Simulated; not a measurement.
Run this with the DFT code, driven from Python and show what comes out.

Script `convert.py`:
```python
from pathlib import Path

import dft as az
from pymatgen.core import Lattice, Structure
from pymatgen.io.ase import AseAtomsAdaptor

pmg_structure = Structure(
    Lattice([(5.159304, 0.0, 0.0), (-2.579652, 4.468088, 0.0), (0.0, 0.0, 4.008015)]),
    ["Ho", "Al", "Cu", "Cu", "Cu", "Cu"],
    [
        (2 / 3, 1 / 3, 0.0),
        (0.0, 0.0, 0.0),
        (1 / 3, 2 / 3, 0.0),
        (0.664361, 0.83218, 0.5),
        (0.16782, 0.83218, 0.5),
        (0.16782, 0.335639, 0.5),
    ],
)
cell = az.Crystal.from_ase(AseAtomsAdaptor.get_atoms(pmg_structure)).moments(Ho=5.2)

job = (
    cell.calculation()
    .functional(az.Functional.R2SCAN)
    .kpoints(spacing=0.32)
    .occupations("fermi_dirac", width=0.15)
    .spin(az.SpinTreatment.COLLINEAR)
)
Path("written.yaml").write_text(job.to_yaml())
back = az.Calculation.from_yaml("written.yaml")
print(back.to_python())
print("same input:", back.to_yaml() == job.to_yaml())
```

`python convert.py` gives:
```text
(
    az.Lattice.of(((5.159304, 0.0, 0.0), (-2.579652, 4.468088, 0.0), (0.0, 0.0, 4.008015)))
    .atom("Ho", (0.6666666666666666, 0.3333333333333333, 0.0))
    .atom("Al", (0.0, 0.0, 0.0))
    .atom("Cu", (0.3333333333333333, 0.6666666666666666, 0.0))
    .atom("Cu", (0.664361, 0.83218, 0.5))
    .atom("Cu", (0.16782000000000002, 0.83218, 0.5))
    .atom("Cu", (0.16782, 0.335639, 0.5))
    .moments({"Ho": 5.2})
    .calculation()
    .kpoints(spacing=0.32)
    .functional("r2scan")
    .spin("collinear")
    .occupations(method="fermi_dirac", width=0.15)
)

same input: True
```

`written.yaml`, as written:
```yaml
crystal:
  lattice:
    - [5.159304, 0.0, 0.0]
    - [-2.579652, 4.468088, 0.0]
    - [0.0, 0.0, 4.008015]
  atoms:
    - { symbol: Ho, position: [0.6666666666666666, 0.3333333333333333, 0.0] }
    - { symbol: Al, position: [0.0, 0.0, 0.0] }
    - { symbol: Cu, position: [0.3333333333333333, 0.6666666666666666, 0.0] }
    - { symbol: Cu, position: [0.664361, 0.83218, 0.5] }
    - { symbol: Cu, position: [0.16782000000000002, 0.83218, 0.5] }
    - { symbol: Cu, position: [0.16782, 0.335639, 0.5] }
kpoints:
  mp_grid:
    kspacing: 0.32
hamiltonian:
  xc: r2scan
magnetization:
  spin_polarized: true
  per_species:
    Ho: 5.2
scf:
  occupations:
    method: fermi_dirac
    width: 0.15
```

The input is only written out: it wasn't run, and its settings aren't tested. The structure comes from a database and needn't be a stable phase.

Time and hardware: the run behind this (6 atoms in its input) took 0.7 s on one thread of Arm Neoverse V2. The host was shared, and the program was a development build.
